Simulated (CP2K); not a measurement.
Crystal: ZnPt.

```
Pt Zn
1.0
     2.86400    0.00000    0.00000
     0.00000    2.86400    0.00000
     0.00000    0.00000    3.51000
Pt Zn
1 1
Direct
  0.00000 0.00000 0.00000
  0.50000 0.50000 0.50000
```

Base run:

* Program: CP2K 2026.2
* Functional: PBE
* Potentials or basis: POTENTIAL_UZH Pt GTH-PBE-q18, Zn GTH-PBE-q12; ccGRB-D basis
* Density cutoff: 7483 eV
* k mesh: 9 × 9 × 8
* Occupations: fermi-dirac, width 0.05 eV
* Spin: no spin polarisation

Its results: band gap on the k mesh none (metal or under the smearing width); pressure 6.6 GPa.

Question: The run is repeated on the same cell with these changes: potentials or basis from POTENTIAL_UZH Pt GTH-PBE-q18, Zn GTH-PBE-q12; ccGRB-D basis to POTENTIAL_UZH Pt GTH-PBE-q18, Zn GTH-PBE-q12; TZV2P-MOLOPT-PBE-GTH basis; basis sets from Pt ccGRB-D-q18, Zn ccGRB-D-q12 to Pt TZV2P-MOLOPT-PBE-GTH-q18, Zn TZV2P-MOLOPT-PBE-GTH-q12. What comes out?

Answer: Band gap on the k mesh none (metal or under the smearing width); pressure 3.2 GPa.

Caveats: the basis of atomic orbitals isn't converged, which shifts pressures, moduli and gaps.

Of two timed runs behind this (inputs of 2 atoms), the shorter needed 37 s of wall time and the longer 3 min, on one thread of Arm Neoverse V2. Launch command: `OMP_NUM_THREADS=1 cp2k.psmp -i znpt_charges.inp -o znpt_charges.out`. The hosts were shared with other jobs, which can slow a run.
